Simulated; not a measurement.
Ba7Al13: do the settings matter for the field gradients?

Cell: a computed structure from the Materials Project (it need not be an observed phase), atoms as given.

Space group P-3m1 (No. 164); a = 6.0607, c = 17.3086 Å, γ = 120.00°.

```
site  Wyckoff  site symmetry       x       y       z
 Ba1       2d            3m.  0.6667  0.3333  0.3218
 Ba3       2d            3m.  0.6667  0.3333  0.1077
 Ba5       2c            3m.  0.0000  0.0000  0.6068
 Ba7       1a           -3m.  0.0000  0.0000  0.0000
 Al8       3f          .2/m.  0.5000  0.5000  0.5000
Al11       6i            .m.  0.8384  0.1616  0.7837
Al15       2d            3m.  0.3333  0.6667  0.3464
Al17       2d            3m.  0.3333  0.6667  0.0998
```

One atom of each set is listed.

Reference run. The numbers come from a DFT calculation (PBE, plane waves and PAW, scalar-relativistic, 420 eV cutoff, Γ-centred 6×6×2 k-points, Fermi–Dirac smearing 0.05 eV).

(1) The input is changed as follows: `scf.initial_density.chi_scale`: not typed → 0.3; `basis.ecutrho_ratio`: not typed → 9; `kpoints.mp_grid.shift`: not typed → [0.5, 0.5, 0.5]. What happens to V_zz (10²¹ V/m²) and η?

Results:

(1) 

```csv
site,V_zz reference,η reference,V_zz changed,η changed
Ba1,2.07,0.00,1.87,0.22
Ba3,3.14,0.00,3.06,0.02
Ba5,0.63,0.00,0.73,0.01
Ba7,-5.12,0.00,-5.41,0.05
Al8,1.33,0.68,1.32,0.70
Al9,1.33,0.68,1.27,0.55
Al11,1.28,0.88,1.32,0.93
Al12,1.28,0.88,1.29,0.90
Al15,0.56,0.00,0.55,0.02
Al17,-0.75,0.00,-0.75,0.05
```

The largest change of V_zz is on Ba7, from -5.12 to -5.41. In per cent, |V_zz| changes by -9 to +6 on Ba (all sites that start above 2). Where |V_zz| stays above 0.1, η moves most on Ba1, from 0.00 to 0.22. Symmetry makes η zero on Ba1, Ba3, Ba5, Ba7, Al15, Al17; the changed mesh lacks the crystal's symmetry, and the η that it gives there is an artefact. SCF iterations: 6 and 10. New warnings: symmetry narrowed by mesh.

On the reference run: With no gap above 0.1 eV, as in a metal, the gradients can converge slowly in k. Without spin–orbit coupling (the program notes it for Ba) the gradients can shift by some per cent, and by up to a factor of two, as the program warns.

Time and hardware: of two timed runs behind this (inputs of 20 atoms), the shorter took 29 s of wall time and the longer 53 s, on one thread of Intel Xeon Platinum 8488C (Sapphire Rapids). Launch command: `dft run input.yaml --threads 1 --pin off --max-ram 2560MiB --backend cpu --events-out ev --progress --plain --runs-dir out`. The hosts were shared, so the times are rough. The program was a development build.
